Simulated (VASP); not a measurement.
# BaO (P6_3/mmc) in VASP: a series of runs, part 2 of 2

VASP 6.6.1.

### Step 4. Relaxation of cell and atoms, RPBE

File INCAR:

```
SYSTEM = BaO
PREC = Accurate
ENCUT = 600
EDIFF = 1E-7
ISMEAR = 0
SIGMA = 0.02
LREAL = .False.
LASPH = .True.
NELM = 80
ALGO = Fast
ISIF = 3
LWAVE = .False.
LCHARG = .False.
GGA = RP
IBRION = 2
NSW = 90
EDIFFG = -0.005
```

File KPOINTS:

```
Automatic mesh
0
Gamma
  9 9 4
  0 0 0
```

File POSCAR:

```
BaO
1.0
    3.8186334600      0.0000000000      0.0000000000
   -1.9093167300      3.3070335900      0.0000000000
    0.0000000000      0.0000000000      6.6541991900
Ba O
2 2
Direct
    0.3333333300      0.6666666700      0.2500000000
    0.6666666700      0.3333333300      0.7500000000
    0.0000000000      0.0000000000      0.5000000000
    0.0000000000      0.0000000000      0.0000000000
```

Potentials or basis: VASP PAW PBE potentials, release 64 (Ba_sv, O).

Run with:

```console
> cat potpaw_PBE.64/Ba_sv/POTCAR potpaw_PBE.64/O/POTCAR > POTCAR
> mpirun -np 1 vasp_std > vasp.out
```

OUTCAR:

```text
SYSTEM = BaO
   PREC = Accurate
   ENCUT = 600
   EDIFF = 1E-7
   ISMEAR = 0
   LREAL = .False.
   LASPH = .True.
   NELM = 80
   ISIF = 3
   GGA = RP
   IBRION = 2
   NSW = 90
   EDIFFG = -0.005

 ion  position               nearest neighbor table
   1  0.333  0.667  0.250-   3 2.76   4 2.76   3 2.76   4 2.76   3 2.76   4 2.76   2 3.99   2 3.99
                             2 3.99   2 3.99   2 3.99   2 3.99
   2  0.667  0.333  0.750-   3 2.76   4 2.76   3 2.76   4 2.76   3 2.76   4 2.76   1 3.99   1 3.99
                             1 3.99   1 3.99   1 3.99   1 3.99
   3  0.000  0.000  0.500-   1 2.76   2 2.76   2 2.76   1 2.76   2 2.76   1 2.76
   4  0.000  0.000  0.000-   1 2.76   2 2.76   2 2.76   1 2.76   2 2.76   1 2.76

  LATTYP: Found a hexagonal cell.
 ALAT       =     3.8186334600
 C/A-ratio  =     1.7425603320

  Lattice vectors:

 A1 = (   3.8186334600,   0.0000000000,   0.0000000000)
 A2 = (  -1.9093167300,   3.3070335900,   0.0000000000)
 A3 = (   0.0000000000,   0.0000000000,   6.6541991900)

Analysis of symmetry for initial positions (statically):
=====================================================================
 Subroutine PRICEL returns:
 Original cell was already a primitive cell.

 Routine SETGRP: Setting up the symmetry group for a
[... 185 lines left out ...]
  -------------------------------------------------------------------------------------
  Total        2.0031224      2.0031225      1.9575349      0.0000000      0.0000000      0.0000000
  in kB       38.1922903     38.1922905     37.3231008      0.0000000      0.0000000      0.0000000
  external PRESSURE =      37.9025605 kB  Pullay stress =       0.0000000 kB
[... 215 lines left out ...]
--------------------------------------- Ionic step        7  -------------------------------------------

 number of electron      31.9999992 magnetization

 Free energy of the ion-electron system (eV)
  ---------------------------------------------------
  ext. energy  EPLUGINS =         0.00000000
  ---------------------------------------------------
  free energy    TOTEN  =       -22.13561597 eV

  energy without entropy =      -22.13561597  energy(sigma->0) =      -22.13561597

 E-fermi :   2.1176     XC(G=0):  -9.1763

 val. band max:        1.9638517164   @ k =   0.0000   0.0000   0.0000
 cond. band min:       4.4603112080   @ k =   0.4444  -0.0000   0.0000
 fundamental gap:      2.4964594916
 Fermi energy:         2.1176143222

 k-point     1 :       0.0000    0.0000    0.0000
  band No.  band energies     occupation
      1     -24.3071      2.00000
      2     -24.1398      2.00000
      3     -13.7852      2.00000
      4     -13.2026      2.00000
      5      -8.9712      2.00000
      6      -8.9712      2.00000
[... 541 lines left out ...]
     19       7.8642      0.00000
     20       7.8643      0.00000

 [... further k-points ...]

------------------------ aborting loop because EDIFF is reached ----------------------------------------

  FORCE on cell =-STRESS in cart. coord.  units (eV):
  Direction    XX          YY          ZZ          XY          YZ          ZX
  --------------------------------------------------------------------------------------
  -------------------------------------------------------------------------------------
  Total        0.0061391      0.0061391      0.0028476      0.0000000      0.0000000      0.0000000
  in kB        0.1106043      0.1106043      0.0513045      0.0000000      0.0000000      0.0000000
  external PRESSURE =       0.0908377 kB  Pullay stress =       0.0000000 kB
[... 19 lines left out ...]
  FREE ENERGIE OF THE ION-ELECTRON SYSTEM (eV)
  ---------------------------------------------------
  free  energy   TOTEN  =       -22.1356159678 eV

  energy  without entropy=      -22.1356159678  energy(sigma->0) =      -22.13561597

 reached required accuracy - stopping structural energy minimisation
```

OSZICAR:

```text
N       E                     dE             d eps       ncg     rms          rms(c)
DAV:   1     0.230416352082E+03    0.23042E+03   -0.16871E+04  1440   0.164E+03
DAV:   2    -0.151745516251E+02   -0.24559E+03   -0.23595E+03  2260   0.300E+02
DAV:   3    -0.270680670276E+02   -0.11894E+02   -0.11819E+02  1760   0.712E+01
[... 84 lines left out ...]
RMM:   5    -0.221356130579E+02   -0.46093E-06   -0.45868E-06  1573   0.147E-02    0.399E-03
RMM:   6    -0.221356153482E+02   -0.22903E-05   -0.33667E-06  1585   0.105E-02    0.147E-03
RMM:   7    -0.221356161052E+02   -0.75697E-06   -0.75745E-07  1281   0.392E-03    0.177E-03
RMM:   8    -0.221356159960E+02    0.10919E-06   -0.31499E-07   984   0.335E-03    0.128E-03
RMM:   9    -0.221356159678E+02    0.28183E-07   -0.25660E-07  1022   0.273E-03
   7 F= -.22135616E+02 E0= -.22135616E+02  d E =-.154880E-04
```

CONTCAR:

```text
BaO
   1.00000000000000
     3.8964772327143629   -0.0000000000000000   -0.0000000000000000
    -1.9482386163571814    3.3744482750580915    0.0000000000000000
     0.0000000000000000   -0.0000000000000000    6.7634129382222916
  Ba              O
     2     2
Direct
     0.3333333300000021    0.6666666699999979    0.2500000000000000
     0.6666666699999979    0.3333333300000021    0.7500000000000000
     1.0000000000000000    0.0000000000000000    0.5000000000000000
     0.0000000000000000    0.0000000000000000    0.0000000000000000

  0.00000000E+00  0.00000000E+00  0.00000000E+00
  0.00000000E+00  0.00000000E+00  0.00000000E+00
  0.00000000E+00  0.00000000E+00  0.00000000E+00
  0.00000000E+00  0.00000000E+00  0.00000000E+00
```

Run time: 5.4 min. Hardware: 1 thread of Intel Xeon Platinum 8259CL at 2.50GHz (Skylake/Cascade Lake), shared host; peak memory 0.28 GiB.

What came out:

| Property | Result |
| --- | --- |
| Free energy | -22.1356 eV |
| Relaxed volume | 22.23 Å³/atom |
| Relaxed cell | a = 3.896 Å, b = 3.896 Å, c = 6.763 Å, α = 90.00°, β = 90.00°, γ = 120.00° |
| Space group after relaxing (to 0.05 Å) | P6_3/mmc (No. 194) |
| Energy gained by relaxing | 13.8 meV/atom |
| Ionic steps | 7 |
| Pressure after relaxing | 0.0 GPa |
| Band gap on the k mesh | 2.50 eV, indirect (least direct gap 2.62 eV) |

The path:
| step | energy change (eV) | largest force (eV/Å) | pressure (GPa) | volume (Å³) |
| --- | --- | --- | --- | --- |
| 1 | 0.0000 | 0.0000 | 3.79 | 84.03 |
| 2 | -0.0515 | 0.0000 | -0.83 | 90.22 |
| 3 | -0.0549 | 0.0000 | 0.01 | 88.91 |
| 4 | -0.0549 | 0.0000 | -0.07 | 89.01 |
| 5 | -0.0552 | 0.0000 | -0.06 | 89.03 |
| 6 | -0.0552 | 0.0000 | -0.06 | 89.03 |
| 7 | -0.0552 | 0.0000 | 0.01 | 88.93 |

Final structure:
```
Ba O
1.0
     3.89648    0.00000    0.00000
    -1.94824    3.37445    0.00000
     0.00000    0.00000    6.76341
Ba O
2 2
Direct
  0.33333 0.66667 0.25000
  0.66667 0.33333 0.75000
  0.00000 0.00000 0.50000
  0.00000 0.00000 0.00000
```

Levels at points of the mesh, in eV from the valence-band top:
| k point | band 14 | band 15 | band 16 | band 17 | band 18 | band 19 |
| --- | --- | --- | --- | --- | --- | --- |
| (0.00, 0.00, 0.00) | -0.78 | -0.78 | 0.00 | 3.02 | 3.93 | 4.10 |
| (0.00, 0.00, 0.50) | -0.89 | -0.89 | -0.89 | 4.00 | 4.00 | 5.32 |

Caveat: the PAW data sets were made with another functional, which shifts forces and pressure a little; spin-orbit coupling is left out, which moves the levels of the heavy elements; an odd mesh through Γ misses points on the zone boundary, where band edges often lie. Expect the measured gap to be larger: semilocal functionals such as RPBE lack the derivative discontinuity.

### Step 5. The runs side by side

```tsv
level	potentials or basis	cutoff (eV)	gap on the mesh (eV)	pressure (GPa)	relaxed volume (Å³/atom)
PBEsol	VASP PAW PBE potentials, release 64 (Ba_sv, O)	580	2.34	0.0	20.40
PBEsol	VASP PAW PBE potentials, release 64 (Ba_sv, O_s)	480	2.34	0.0	20.40
RPBE	VASP PAW PBE potentials, release 64 (Ba_sv, O)	600	2.50	0.0	22.23
```

Alike in all rows: task relaxation of cell and atoms; no spin polarisation; cell relaxed; k mesh 9 × 9 × 4; smearing gaussian 0.02 eV.

Caveats: the PAW data sets were made with another functional, which shifts forces and pressure a little; spin-orbit coupling is left out, which moves the levels of the heavy elements; an odd mesh through Γ misses points on the zone boundary, where band edges often lie.

Absolute energies hang on the potentials; compare differences alone.
